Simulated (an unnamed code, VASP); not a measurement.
# Cross-check of In15P16 between VASP and the unnamed code, part 3 of 3

Wanted: the spread between two codes on one cell, functional and k mesh. The cell is taken from a series of runs on this material, whose earlier steps may have relaxed, scaled, displaced or heated it; both programs get it as it stands.

VASP 6.6.1 and the unnamed code.

So far. Step 5 (VASP: single point, LDA, pair 2): The run ends at a pressure of -1.28 GPa.

## Step 9: VASP: single point, LDA, pair 3

Level of this step: LDA, spin-polarised from a ferromagnetic start; plane waves and PAW (In_d, P) (VASP).

The same cell, functional (in two slightly different forms), mesh and smearing now go to VASP, with its own data sets.

File INCAR:

```
SYSTEM = In15P16
PREC = Accurate
ENCUT = 400
EDIFF = 1E-06
NELM = 200
ISMEAR = -1
SIGMA = 0.01
LREAL = Auto
ALGO = Normal
GGA = PW92
NELECT = 278
NBANDS = 164
ISPIN = 2
MAGMOM = 0.01 0.01 0.01 0.01 0.01 0.01 0.01 0.01 0.01 0.01 0.01 0.01 0.01 0.01 0.01 0.09 0.04 0.04 0.09 0.04 0.09 0.04 0.04 0.04 0.04 0.04 0.04 0.09 0.04 0.04 0.04
LORBIT = 11
LWAVE = .FALSE.
LCHARG = .FALSE.
ISIF = 2
NUPDOWN = 2
LASPH = .TRUE.
GGA_COMPAT = .FALSE.
KPAR = 2
```

File POSCAR:

```
In15P16
1.0
   -5.8610000000      5.8610000000     -5.8610000000
    5.8610000000      5.8610000000      5.8610000000
    5.8610000000     -5.8610000000     -5.8610000000
In P
15 16
Direct
    0.2370123268      0.4891106213      0.2370123268
    0.5000000000      0.0000000000      0.5000000000
    0.7479017055      0.5108893787      0.7479017055
    0.7629876732      0.2520982945      0.0000000000
    0.0000000000      0.7629876732      0.2520982945
    0.2370123268      0.2370123268      0.4891106213
    0.5108893787      0.7479017055      0.7479017055
    0.5000000000      0.5000000000      0.0000000000
    0.7629876732      0.0000000000      0.2520982945
    0.0000000000      0.5000000000      0.5000000000
    0.2520982945      0.0000000000      0.7629876732
    0.2520982945      0.7629876732      0.0000000000
    0.4891106213      0.2370123268      0.2370123268
    0.7479017055      0.7479017055      0.5108893787
    0.0000000000      0.2520982945      0.7629876732
    0.0000000000      0.2231806325      0.0000000000
    0.2483760294      0.7495748946      0.2483760294
    0.4988011348      0.2504251054      0.4988011348
    0.7768193675      0.7768193675      0.7768193675
    0.7516239706      0.5011988652      0.0000000000
    0.0000000000      0.0000000000      0.2231806325
    0.2504251054      0.4988011348      0.4988011348
    0.5011988652      0.0000000000      0.7516239706
    0.5011988652      0.7516239706      0.0000000000
    0.7495748946      0.2483760294      0.2483760294
    0.0000000000      0.7516239706      0.5011988652
    0.2483760294      0.2483760294      0.7495748946
    0.2231806325      0.0000000000      0.0000000000
    0.4988011348      0.4988011348      0.2504251054
    0.7516239706      0.0000000000      0.5011988652
    0.0000000000      0.5011988652      0.7516239706
```

File KPOINTS:

```
Automatic mesh
0
Gamma
2 2 2
0 0 0
```

Potentials, in the order of the species: In_d and P (LDA family, release 64).

Started as:

```
mpirun -np 4 vasp_std
```

Numbers of over 12 decimals in the logs are rounded to 6 here.

The log of the run:

```text
[banner, memory and clock lines left out]
running    4 mpi-ranks, on    1 nodes
[...]
[... a notice as in an earlier step ...]

 LDA part: xc-table for (Slater(with rela. corr.)+PW92), standard interpolation
 POSCAR, INCAR and KPOINTS ok, starting setup
[...]
entering main loop
       N       E                     dE             d eps       ncg     rms          rms(c)
DAV:   1     0.289699090279E+04    0.28970E+04   -0.10168E+05  1976   0.163E+03
DAV:   2     0.384810468055E+03   -0.25122E+04   -0.24605E+04  1968   0.468E+02
DAV:   3    -0.924787138650E+02   -0.47729E+03   -0.45566E+03  2232   0.221E+02
DAV:   4    -0.137164311539E+03   -0.44686E+02   -0.43998E+02  2416   0.641E+01
DAV:   5    -0.138843593389E+03   -0.16793E+01   -0.16689E+01  2536   0.117E+01BRMIX: very serious problems
 the old and the new charge density differ
 old charge density:   275.00000 new  278.00000
BRMIX: very serious problems
 the old and the new charge density differ
 old charge density:   275.00000 new  278.00000
    0.250E+01
DAV:   6    -0.132530271679E+03    0.63133E+01   -0.14224E+01  2552   0.167E+01    0.134E+01
DAV:   7    -0.132065807063E+03    0.46446E+00   -0.52437E+00  3000   0.562E+00    0.419E+00
DAV:   8    -0.131978042428E+03    0.87765E-01   -0.67045E-01  2696   0.368E+00    0.324E+00
DAV:   9    -0.131970222455E+03    0.78200E-02   -0.41655E-02  2488   0.803E-01    0.182E+00
[...]
DAV:  13    -0.131965480244E+03   -0.14524E-04   -0.96617E-05  2560   0.316E-02    0.430E-02
DAV:  14    -0.131965484365E+03   -0.41210E-05   -0.32742E-05  2616   0.261E-02    0.141E-02
DAV:  15    -0.131965484232E+03    0.13299E-06   -0.25684E-06  1488   0.812E-03
   1 F= -.13196548E+03 E0= -.13196379E+03  d E =-.338062E-02  mag=     2.0001
```

From OUTCAR (step 9):

```text
  Total       16.7540731     16.7540731     16.7540731      0.0000000      0.0000000      0.0000000
  in kB       33.3315749     33.3315749     33.3315749      0.0000000      0.0000000      0.0000000
  external PRESSURE =      33.3315749 kB  Pullay stress =       0.0000000 kB

 POSITION                                       TOTAL-FORCE (eV/Angst)
 -----------------------------------------------------------------------------------
      2.86668      2.86668      0.08842         0.029703      0.029703     -0.109965
      0.00000      0.00000     -5.86100         0.000000     -0.000000     -0.000000
      2.99432      2.99432     -5.77258        -0.029703     -0.029703     -0.109965
     -2.99432      5.94942     -2.99432         0.029703     -0.109965      0.029703
      5.94942      2.99432      2.99432        -0.109965     -0.029703     -0.029703
      2.86668     -0.08842     -2.86668         0.029703      0.109965     -0.029703
      5.77258      2.99432     -2.99432         0.109965     -0.029703      0.029703
      0.00000      5.86100      0.00000         0.000000     -0.000000     -0.000000
     -2.99432      2.99432     -5.94942         0.029703     -0.029703      0.109965
      5.86100      0.00000      0.00000         0.000000     -0.000000     -0.000000
      2.99432     -2.99432     -5.94942        -0.029703      0.029703      0.109965
      2.99432      5.94942      2.99432        -0.029703     -0.109965     -0.029703
     -0.08842      2.86668     -2.86668         0.109965      0.029703     -0.029703
      2.99432      5.77258     -2.99432        -0.029703      0.109965      0.029703
[...]
-----------------------------------------------------------------------------------
    total drift:                                0.000040      0.000055     -0.000040

  FREE ENERGIE OF THE ION-ELECTRON SYSTEM (eV)
  ---------------------------------------------------
  free  energy   TOTEN  =      -131.9654842318 eV

  energy  without entropy=     -131.9621036106  energy(sigma->0) =     -131.96379392

 magnetization (x)
# of ion       s       p       d       tot
------------------------------------------
    1        0.009   0.008   0.005   0.022
    2        0.011   0.007   0.004   0.022
    3        0.009   0.008   0.005   0.022
    4        0.009   0.008   0.005   0.022
    5        0.009   0.008   0.005   0.022
    6        0.009   0.008   0.005   0.022
    7        0.009   0.008   0.005   0.022
    8        0.011   0.007   0.004   0.022
    9        0.009   0.008   0.005   0.022
   10        0.011   0.007   0.004   0.022
   11        0.009   0.008   0.005   0.022
   12        0.009   0.008   0.005   0.022
   13        0.009   0.008   0.005   0.022
[...]
--------------------------------------------------
tot          0.293   0.606   0.070   0.969

[... 2 parts as in an earlier step ...]

[... 1 further part left out ...]
[key lines of the parts left out:]
E-fermi :   4.7847
```

The run ends at a pressure of 3.33 GPa, with forces up to 0.12 eV/Å.

## Step 10: Side by side

What differs besides the data sets and the points named for the pairs above, as far as they apply: VASP starts from the moments at which the unnamed code ended; site moments are counted in spheres of each program's own size. Total energies have different zeros and are not compared.

Both answers:

| quantity | unnamed code | VASP | difference |
| --- | --- | --- | --- |
| total moment, fixed by the input (μB) | 2.00 | 2.00 | 0.00 |
| moment on P16 (μB) | 0.09 | 0.07 | +0.02 |
| moment on P28 (μB) | 0.09 | 0.07 | +0.02 |
| moment on P21 (μB) | 0.09 | 0.07 | +0.02 |
| moment on P19 (μB) | 0.09 | 0.07 | +0.02 |

The cell carries a charge of -3 e against a uniform background, so its pressure also hangs on how the neutralising background is counted, and in a defect's cell a gap may be the spacing between its levels.

## Step 11: Summary of results

```yaml
difference_in_gap_on_the_k_mesh_single_point_lda_pair_1: -0.026 eV
difference_in_gap_on_the_k_mesh_single_point_lda_pair_2: -0.030 eV
difference_in_moment_on_p16_single_point_lda_pair_3: 0.019 μB
```

The difference in gap on the k mesh is -0.030 eV (single point, LDA, pair 2), within the 0.08 eV picked in this series as the mark of a large difference. Pairs 1 and 3 hold one cell, so they aren't independent. Such differences can come from data sets, numerical settings and the points named under the comparisons, not from the functional's error against experiment.

[Lines on the potential files, build, host, timing and source positions are cut from VASP's logs without a mark.]

[Logs are printed without paths, hosts, clocks, repeated set-up lines and the standing remarks that a program may print on its own settings, such as how far it seeks lower states.]

[Hosts, paths, dates, database ids (printed as entryN), source tags and the programs' standing remarks are cut or masked in the printed files.]

[VASP runs that did not converge can be left out without a line of their own.]
